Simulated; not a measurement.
## Which way does AgCl + NaI ⇌ AgI + NaCl run?

Plane-wave DFT with scalar-relativistic PAW potentials, cutoff 420 eV, Γ-centred meshes chosen by cell and gap, Gaussian smearing with energies taken to zero width. Every cell was relaxed (cell and atoms) in a run of its own, within the symmetry of its start. Functional: PBEsol.

Total energies hold large constants for each element; a whole number of eV per atom of each element is taken off below, which cancels in a balanced reaction.

```tsv
compound	lowest structure computed	structures tried	V (Å³/atom)	gap on mesh (eV)	E (eV per formula unit, common shift removed)
AgCl	Fm-3m	2	20.22	0.72	-0.8051
NaI	Fm-3m	3	32.78	3.60	-2.6816
AgI	F-43m	2	33.54	1.20	-0.9199
NaCl	Fm-3m	2	21.98	5.01	-3.2867
```

Question: Work out the reaction energy at 0 K.

Answer: ΔE = E(AgI) + E(NaCl) − E(AgCl) − E(NaI) = -0.720 eV, or -69 kJ per mole of reaction (-180 meV/atom). The right side is lower: Ag takes I and Na takes Cl. Pauling's electronegativities (Na 0.93, Ag 1.93; Cl 3.16, I 2.66) would pair Na with Cl, the most ionic bond; the result follows that. All four are computed as solids; where they are solids at ordinary conditions entropy changes little. A lower structure that wasn't tried would shift the value, and mixed crystals may lie lower than either side.

Spin-orbit coupling is left out, which matters for the bands of heavy elements.

Time and hardware: 4 timed runs behind this (PBEsol cell relaxation; inputs of 2 atoms) took 2.1 to 4.6 s of wall time each, on 1 to 4 threads of various Arm Neoverse and Intel Xeon processors. Launch command of the longest: `dft run input.yaml --threads 4 --pin off --max-ram 9216MiB --backend cpu --events-out ev --progress --plain --runs-dir out`. The hosts were shared with other jobs. The program was a development build.
